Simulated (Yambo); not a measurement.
# TaS2 (P-3m1) in Yambo: further runs

The runs below take TaS2 through G0W0 quasiparticle levels, Hartree-Fock levels, COHSEX levels, GW quasiparticle levels, with PBE.

All numbers are computed with Yambo 5.3.0; they aren't measurements. Logs are shortened: lines on timing, memory, paths and dates and some standing lists are left out, and cuts for length are marked.

### Step 1. Starting point

Symmetry: P-3m1, No. 164, trigonal system. Conventional cell: a = 3.350 Å, b = 3.350 Å, c = 5.860 Å, α = 90.00°, β = 90.00°, γ = 120.00°. Ta (site symmetry -3m) is surrounded by 6 S at 2.43 Å. S (site symmetry 3m) is surrounded by 3 Ta at 2.43 Å.

### Step 2. G0W0 quasiparticle levels, PBE

The input, g0w00.in:

```
gw0
dyson
el_el_corr
rim_cut
HF_and_locXC
ppa
em1d
RandQpts= 1000000
RandGvec= 50 RL
EXXRLvcs= 58 Ry
VXCRLvcs= 58 Ry
Chimod= "HARTREE"
% BndsRnXp
 1 | 73 |
%
NGsBlkXp= 12 Ry
% LongDrXp
 1 | 1 | 1 |
%
PPAPntXp= 27.21138 eV
% GbndRnge
 1 | 73 |
%
GTermKind= "BG"
DysSolver= "n"
ExtendOut
% QPkrange
 1 | 6 | 10 | 17 |
%
```

The input, scf.in:

```
&CONTROL
  calculation = 'scf'
  prefix = 'pwscf'
  outdir = './tmp'
  pseudo_dir = './pseudo'
/
&SYSTEM
  ibrav = 0
  nat = 3
  ntyp = 2
  ecutwfc = 58
  nbnd = 19
  occupations = 'smearing'
  smearing = 'fd'
  degauss = 0.00367493
  force_symmorphic = .true.
/
&ELECTRONS
  conv_thr = 6d-10
  electron_maxstep = 120
  mixing_beta = 0.5
/
ATOMIC_SPECIES
Ta   180.9479 Ta.upf
S     32.0600 S.upf
CELL_PARAMETERS angstrom
   3.3500000000    0.0000000000    0.0000000000
  -1.6750000000    2.9011851027    0.0000000000
   0.0000000000    0.0000000000    5.8600000000
ATOMIC_POSITIONS crystal
Ta     0.0000000000    0.0000000000    0.0000000000
S      0.6666666667    0.3333333333    0.7500000000
S      0.3333333333    0.6666666667    0.2500000000
K_POINTS automatic
12 12 6 0 0 0
```

The input, nscf.in:

```
&CONTROL
  calculation = 'nscf'
  prefix = 'pwscf'
  outdir = './tmp'
  pseudo_dir = './pseudo'
/
&SYSTEM
  ibrav = 0
  nat = 3
  ntyp = 2
  ecutwfc = 58
  nbnd = 73
  occupations = 'smearing'
  smearing = 'fd'
  degauss = 0.00367493
  force_symmorphic = .true.
/
&ELECTRONS
  conv_thr = 1d-08
  diago_full_acc = .true.
  diago_thr_init = 1d-06
/
ATOMIC_SPECIES
Ta   180.9479 Ta.upf
S     32.0600 S.upf
CELL_PARAMETERS angstrom
   3.3500000000    0.0000000000    0.0000000000
  -1.6750000000    2.9011851027    0.0000000000
   0.0000000000    0.0000000000    5.8600000000
ATOMIC_POSITIONS crystal
Ta     0.0000000000    0.0000000000    0.0000000000
S      0.6666666667    0.3333333333    0.7500000000
S      0.3333333333    0.6666666667    0.2500000000
K_POINTS automatic
3 3 2 0 0 0
```

Potentials or basis: PseudoDojo 0.4.1 SR PBE standard.

The run is started by

```bash
OMP_NUM_THREADS=1 pw.x -in scf.in > scf.out
OMP_NUM_THREADS=1 pw.x -in nscf.in > nscf.out
cd tmp/pwscf.save; p2y; mv SAVE ../..; cd ../..
OMP_NUM_THREADS=1 yambo
OMP_NUM_THREADS=1 yambo -F g0w00.in -J g0w00 -C g0w00_out
```

Yambo's report:

```text
[... sections 02.01 to 02.04 as in the set-up run ...]

  [02.05] Energies & Occupations
  ==============================

  [X] === General ===
  [X] Electronic Temperature                        :  0.258606E-1   300.100    [eV K]
  [X] Bosonic    Temperature                        :  0.258606E-1   300.100    [eV K]
  [X] Finite Temperature mode                       : yes
  [X] El. density                                   :  0.43896E+24 [cm-3]
  [X] Fermi Level                                   :  10.01987 [eV]

  [X] === Gaps and Widths ===
  [X] Conduction Band Min                           :  10.01987 [eV]
  [X] Valence Band Max                              :  10.01987 [eV]
  [X] Filled Bands                                  :  10
  [X] Metallic Bands                                :  11  13
  [X] Empty Bands                                   :   14   73

  [X] === Metallic Characters ===
  [X] N of el / N of met el                         :  25.00000   4.49953
  [X] Average metallic occ.                         :  0.374961

  [WARNING] [X] Metallic system

 [03] Transferred momenta grid and indexing
 ==========================================

 IBZ Q-points                                      :   6
 BZ  Q-points                                      :  18

 K/Q-points units:
 rlu = crystal or reduced units; cc = cartesian coordinates; iku = interal k-units

 Q [1]          [rlu]:  0.000000  0.000000  0.000000
 Q [2]          [rlu]:  0.000000  0.000000 -0.500000
 Q [3]          [rlu]:  0.14803E-17  0.33333       0.0000
 Q [4]          [rlu]:  0.14803E-17  0.33333     -0.50000
 Q [5]          [rlu]:  0.333333  0.333333  0.000000
 Q [6]          [rlu]:  0.333333  0.333333 -0.500000

 [04] Coloumb potential Random Integration (RIM)
 ===============================================

[... 278 lines left out ...]
   B=17 Eo=  4.72 E=  5.01 E-Eo=  0.29 Re(Z)=0.78 Im(Z)=-0.462690E-2 nlXC= -9.54915 lXC= -14.6880 So= -4.76044
[... 21 lines left out ...]
  QP [eV] @ K [4] (iku):  0.000000  0.333333 -0.500000
   B=10 Eo= -3.43 E= -3.68 E-Eo= -0.26 Re(Z)=0.76 Im(Z)=-0.142576E-2 nlXC= -16.3342 lXC= -13.2497 So=  2.75023
   B=11 Eo= -1.87 E= -2.21 E-Eo= -0.34 Re(Z)=0.77 Im(Z)=-0.179311E-2 nlXC= -16.1077 lXC= -13.2031 So=  2.46383
   B=12 Eo= -1.54 E= -1.81 E-Eo= -0.27 Re(Z)=0.77 Im(Z)=-0.150139E-2 nlXC= -16.4494 lXC= -13.8492 So=  2.24675
   B=13 Eo= -0.19 E= -0.09 E-Eo=  0.10 Re(Z)=0.78 Im(Z)=-0.144766E-2 nlXC= -13.2459 lXC= -13.6206 So=-0.249681
   B=14 Eo=  2.72 E=  3.07 E-Eo=  0.34 Re(Z)=0.77 Im(Z)=-0.404465E-2 nlXC= -9.91488 lXC= -15.5798 So= -5.21991
   B=15 Eo=  3.00 E=  3.25 E-Eo=  0.25 Re(Z)=0.77 Im(Z)=-0.184222E-2 nlXC= -9.22787 lXC= -14.6295 So= -5.08284
   B=16 Eo=  4.98 E=  5.34 E-Eo=  0.36 Re(Z)=0.78 Im(Z)=  0.02177 nlXC= -9.53324 lXC=-15.01333 So= -5.02589
   B=17 Eo=  5.22 E=  5.54 E-Eo=  0.32 Re(Z)=0.79 Im(Z)= 0.908009E-2 nlXC= -8.79096 lXC= -14.4826 So= -5.28384

  QP [eV] @ K [5] (iku):  0.333333  0.500000  0.000000
   B=10 Eo= -3.18 E= -3.46 E-Eo= -0.27 Re(Z)=0.76 Im(Z)=-0.102044E-1 nlXC= -16.5393 lXC= -13.3186 So=  2.86142
   B=11 Eo= -3.18 E= -3.46 E-Eo= -0.27 Re(Z)=0.76 Im(Z)=-0.100995E-1 nlXC= -16.5393 lXC= -13.3186 So=  2.86105
   B=12 Eo= -2.57 E= -2.95 E-Eo= -0.38 Re(Z)=0.77 Im(Z)=-0.457752E-2 nlXC= -16.7046 lXC= -13.2637 So=  2.94307
   B=13 Eo=  1.81 E=  2.12 E-Eo=  0.31 Re(Z)=0.78 Im(Z)=-0.152569E-2 nlXC= -9.11693 lXC= -14.5196 So= -5.00977
   B=14 Eo=  2.77 E=  3.01 E-Eo=  0.23 Re(Z)=0.77 Im(Z)=-0.186073E-2 nlXC= -10.0261 lXC= -15.1429 So= -4.81235
   B=15 Eo=  2.77 E=  3.01 E-Eo=  0.24 Re(Z)=0.77 Im(Z)=-0.121794E-2 nlXC= -10.0261 lXC= -15.1429 So= -4.80730
   B=16 Eo=  4.83 E=  5.20 E-Eo=  0.37 Re(Z)=0.77 Im(Z)= 0.194847E-2 nlXC= -8.80153 lXC= -14.4177 So= -5.13451
   B=17 Eo=  4.83 E=  5.20 E-Eo=  0.37 Re(Z)=0.77 Im(Z)= 0.293035E-2 nlXC= -8.80154 lXC= -14.4177 So= -5.13422

  QP [eV] @ K [6] (iku):  0.333333  0.500000 -0.500000
   B=10 Eo= -3.16 E= -3.58 E-Eo= -0.42 Re(Z)=0.76 Im(Z)=-0.300544E-2 nlXC= -16.2375 lXC= -12.6313 So=  3.06100
   B=11 Eo= -2.93 E= -3.15 E-Eo= -0.22 Re(Z)=0.76 Im(Z)=-0.186527E-2 nlXC= -16.9237 lXC= -13.8163 So=  2.81460
   B=12 Eo= -2.93 E= -3.15 E-Eo= -0.22 Re(Z)=0.76 Im(Z)=-0.177728E-2 nlXC= -16.9238 lXC= -13.8163 So=  2.81679
   B=13 Eo=  1.90 E=  2.22 E-Eo=  0.33 Re(Z)=0.78 Im(Z)=-0.109636E-2 nlXC= -9.29951 lXC= -14.8142 So= -5.09102
   B=14 Eo=  2.11 E=  2.30 E-Eo=  0.19 Re(Z)=0.78 Im(Z)=-0.197495E-2 nlXC= -9.32006 lXC= -14.1208 So= -4.55101
   B=15 Eo=  2.11 E=  2.31 E-Eo=  0.20 Re(Z)=0.78 Im(Z)=-0.199772E-2 nlXC= -9.32006 lXC= -14.1208 So= -4.54607
   B=16 Eo=  5.72 E=  6.13 E-Eo=  0.40 Re(Z)=0.77 Im(Z)=-0.115602E-1 nlXC= -9.29181 lXC= -15.1357 So= -5.32454
   B=17 Eo=  5.72 E=  6.12 E-Eo=  0.40 Re(Z)=0.78 Im(Z)=-0.124265E-1 nlXC= -9.29181 lXC= -15.1357 So= -5.32911

  [WR./g0w00//ndb.QP]-------------------------------------------------------------
   Lattice constants                                :   6.33058   5.48245  11.07380
   Coulomb cutoff potential                         : none
   Electronic Temperature                           :  300.1000 [K]
   Bosonic    Temperature                           :  300.1000 [K]
   Green`s function   energies                      : Perdew, Burke & Ernzerhof(X)+Perdew, Burke & Ernzerhof(C)
   wavefunctions                                    : Perdew, Burke & Ernzerhof(X)+Perdew, Burke & Ernzerhof(C)
   PPA    diel. fun.  energies                      : Perdew, Burke & Ernzerhof(X)+Perdew, Burke & Ernzerhof(C)
   wavefunctions                                    : Perdew, Burke & Ernzerhof(X)+Perdew, Burke & Ernzerhof(C)
   QP tot states                                    :   48
   GW solver                                        : Newton
   GW approximation                                 : PPA
   PPA imaginary Energy                             :  27.21138 ev
   RIM G`s                                          :   55
   RIM random pts                                   :  1000000
   dS/dw steps                                      :  2
   dS/dw step                                       :  0.100000 ev
   X G`s                                            :  289 used
   X G`s                                            :  289 disk
   X bands                                          :    1   73
   X poles                                          :  100.0000 o/o
   X e/h E range                                    : -1.000000 -1.000000 ev
   X Hxc Kernel                                     : HARTREE
   X BZ energy Double Grid                          : no
   X Optical Averaged directions                    : none
   Sc/G bands                                       :    1   73
   Sc/G damping                                     :  0.100000 ev
   Sc bands terminator                              : yes
   Sc terminator kind                               : BG
   Sc Terminator pole                               :  40.81708
   Sx RL components                                 :  2913

   QP @ state[ 1 ] K range                          :   1   6
   QP @ state[ 1 ] b range                          :  10  17
   GF energies kind                                 : Perdew, Burke & Ernzerhof(X)+Perdew, Burke & Ernzerhof(C)
   GF WF`s kind                                     : Perdew, Burke & Ernzerhof(X)+Perdew, Burke & Ernzerhof(C)
   Xs energies kind                                 : Perdew, Burke & Ernzerhof(X)+Perdew, Burke & Ernzerhof(C)
   Xs WF`s kind                                     : Perdew, Burke & Ernzerhof(X)+Perdew, Burke & Ernzerhof(C)
```

It took 6.6 min on 1 thread of Arm Neoverse V2, shared host; peak memory 0.32 GiB.

Results:

- Band gap on the k mesh, mean-field level: none (metal or under the smearing width)

Quasiparticle terms (eV):
```tsv
k point	band	Kohn-Sham level	Vxc	Σx	Σc	Z	result
(0.000, 0.000, 0.000)	10	-0.73	-13.71	-16.11	2.00	0.77	-1.03
(0.000, 0.000, 0.000)	11	-0.18	-14.10	-16.47	2.01	0.77	-0.47
(0.000, 0.000, 0.000)	12	-0.18	-14.10	-16.47	2.00	0.77	-0.47
(0.000, 0.000, 0.000)	13	0.67	-14.86	-9.98	-4.42	0.78	1.03
(0.000, 0.000, 0.000)	14	0.67	-14.86	-9.98	-4.42	0.78	1.02
(0.000, 0.000, 0.000)	15	0.92	-13.81	-9.25	-4.28	0.78	1.14
(0.000, 0.000, 0.000)	16	4.72	-14.69	-9.55	-4.76	0.78	5.02
(0.000, 0.000, 0.000)	17	4.72	-14.69	-9.55	-4.76	0.78	5.01
(0.000, 0.000, -0.500)	10	-2.94	-12.26	-15.52	2.72	0.76	-3.36
(0.000, 0.000, -0.500)	11	-0.32	-13.99	-16.42	2.05	0.77	-0.61
(0.000, 0.000, -0.500)	12	-0.32	-13.99	-16.42	2.05	0.77	-0.61
(0.000, 0.000, -0.500)	13	0.64	-14.80	-9.99	-4.38	0.78	0.98
(0.000, 0.000, -0.500)	14	0.64	-14.80	-9.99	-4.38	0.78	0.98
(0.000, 0.000, -0.500)	15	1.88	-14.61	-9.92	-4.42	0.77	2.10
(0.000, 0.000, -0.500)	16	5.14	-15.17	-9.81	-4.94	0.77	5.46
(0.000, 0.000, -0.500)	17	5.14	-15.17	-9.81	-4.94	0.77	5.45
(0.000, 0.333, 0.000)	10	-3.35	-14.40	-17.47	2.91	0.77	-3.48
(0.000, 0.333, 0.000)	11	-1.96	-13.22	-15.94	2.35	0.77	-2.25
(0.000, 0.333, 0.000)	12	-1.69	-13.70	-16.40	2.33	0.77	-1.98
(0.000, 0.333, 0.000)	13	0.00	-13.86	-12.08	-1.60	0.78	0.14
```

Caveat: the k mesh is coarse (spacing up to 0.72 Å⁻¹), so the values aren't converged; the plasmon-pole model is rough for a metal; the screening block or the number of bands is too small for a converged GW gap; the ground state has no gap, which makes the many-body step unreliable; this version prints the column dSc/dw multiplied by 27.2; the terminator is approximate in this version, by hundredths of an eV. The run has no spin-orbit coupling, so splittings on Ta are missing.

(Continued in part 2 of 3.)
